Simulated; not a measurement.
Before relaxation, 1 SiH2Cl2 a cell, flat, over a top F site (LiF, Fm-3m (No. 225), (1 0 0) face):

```xyz
37
Lattice="5.6574 0.0000 0.0000 0.0000 5.6574 0.0000 0.0000 0.0000 26.4020" Properties=species:S:1:pos:R:3 pbc="T T T"
Li    1.4144    1.4144    8.0000
Li    1.4144    4.2431    8.0000
Li    4.2431    1.4144    8.0000
Li    4.2431    4.2431    8.0000
F     2.8287    2.8287    8.0000
F     2.8287    0.0000    8.0000
F     0.0000    2.8287    8.0000
F     0.0000    0.0000    8.0000
Li    2.8287    2.8287   10.0002
Li    2.8287    0.0000   10.0002
Li    0.0000    2.8287   10.0002
Li    0.0000    0.0000   10.0002
F     4.2431    4.2431   10.0002
F     4.2431    1.4144   10.0002
F     1.4144    4.2431   10.0002
F     1.4144    1.4144   10.0002
Li    4.2431    4.2431   12.0132
Li    4.2431    1.4144   12.0132
Li    1.4144    4.2431   12.0132
Li    1.4144    1.4144   12.0132
F     0.0000    0.0000   12.0008
F     0.0000    2.8287   12.0008
F     2.8287    0.0000   12.0008
F     2.8287    2.8287   12.0008
Li    0.0000    0.0000   13.9752
Li    0.0000    2.8287   13.9752
Li    2.8287    0.0000   13.9752
Li    2.8287    2.8287   13.9752
F     1.4144    1.4144   14.0490
F     1.4144    4.2431   14.0490
F     4.2431    1.4144   14.0490
F     4.2431    4.2431   14.0490
Cl    3.2192    1.7713   17.6697
Si    4.4944    3.4321   17.6697
Cl    6.4852    2.7834   17.6697
H     4.2431    4.2431   16.4690
H     4.2431    4.2431   18.8704
```

Method: DFT PBE+D3(BJ), scalar-relativistic, plane waves, PAW. Settings: cutoff 420 eV, Γ-centred mesh 3×3×1 on the computed 37-atom cell, Gaussian smearing of 0.05 eV; no spin polarisation. A dipole correction removes the field between periodic images along c.

Atoms 1, 2, 3, 4, 5, 6, 7, 8, 9, 10, 11, 12, 13, 14, 15, 16 (counted from 1) are held. The cell is fixed. Force threshold 0.04 eV/Å.

Task: Where does it end?

Result: The energy falls by 0.712 eV in 21 steps, to:

```yaml
crystal:
  lattice:
    - [5.65743, 0.00000, 0.00000]
    - [0.00000, 5.65743, 0.00000]
    - [0.00000, 0.00000, 26.40201]
  atoms:
    - { symbol: Li, position: [0.25000, 0.25000, 0.30301] }
    - { symbol: Li, position: [0.25000, 0.75000, 0.30301] }
    - { symbol: Li, position: [0.75000, 0.25000, 0.30301] }
    - { symbol: Li, position: [0.75000, 0.75000, 0.30301] }
    - { symbol: F, position: [0.50000, 0.50000, 0.30301] }
    - { symbol: F, position: [0.50000, 0.00000, 0.30301] }
    - { symbol: F, position: [0.00000, 0.50000, 0.30301] }
    - { symbol: F, position: [0.00000, 0.00000, 0.30301] }
    - { symbol: Li, position: [0.50000, 0.50000, 0.37877] }
    - { symbol: Li, position: [0.50000, 0.00000, 0.37877] }
    - { symbol: Li, position: [0.00000, 0.50000, 0.37877] }
    - { symbol: Li, position: [0.00000, 0.00000, 0.37877] }
    - { symbol: F, position: [0.75000, 0.75000, 0.37877] }
    - { symbol: F, position: [0.75000, 0.25000, 0.37877] }
    - { symbol: F, position: [0.25000, 0.75000, 0.37877] }
    - { symbol: F, position: [0.25000, 0.25000, 0.37877] }
    - { symbol: Li, position: [0.75068, 0.75047, 0.45518] }
    - { symbol: Li, position: [0.75041, 0.24951, 0.45511] }
    - { symbol: Li, position: [0.24937, 0.75054, 0.45507] }
    - { symbol: Li, position: [0.24942, 0.24925, 0.45517] }
    - { symbol: F, position: [0.99990, 0.00002, 0.45489] }
    - { symbol: F, position: [0.00004, 0.49984, 0.45488] }
    - { symbol: F, position: [0.50006, 0.99988, 0.45489] }
    - { symbol: F, position: [0.49992, 0.49998, 0.45449] }
    - { symbol: Li, position: [0.00039, 0.99946, 0.52998] }
    - { symbol: Li, position: [0.00077, 0.50028, 0.53034] }
    - { symbol: Li, position: [0.49957, 0.99913, 0.53034] }
    - { symbol: Li, position: [0.49905, 0.50084, 0.52767] }
    - { symbol: F, position: [0.25032, 0.24968, 0.53179] }
    - { symbol: F, position: [0.25043, 0.74943, 0.53238] }
    - { symbol: F, position: [0.74891, 0.25094, 0.53244] }
    - { symbol: F, position: [0.75019, 0.74951, 0.53178] }
    - { symbol: Cl, position: [0.55565, 0.01974, 0.64274] }
    - { symbol: Si, position: [0.62445, 0.37421, 0.65182] }
    - { symbol: Cl, position: [0.97900, 0.44329, 0.64293] }
    - { symbol: H, position: [0.48988, 0.50907, 0.61346] }
    - { symbol: H, position: [0.55896, 0.43917, 0.70443] }
```

The end is the local minimum or symmetric point that this start leads to. The slab is only 6.0 Å thick, so the energy isn't converged with thickness.

Cost: 1 run of about 26 core-minutes, on Arm Neoverse V2 (shared hosts).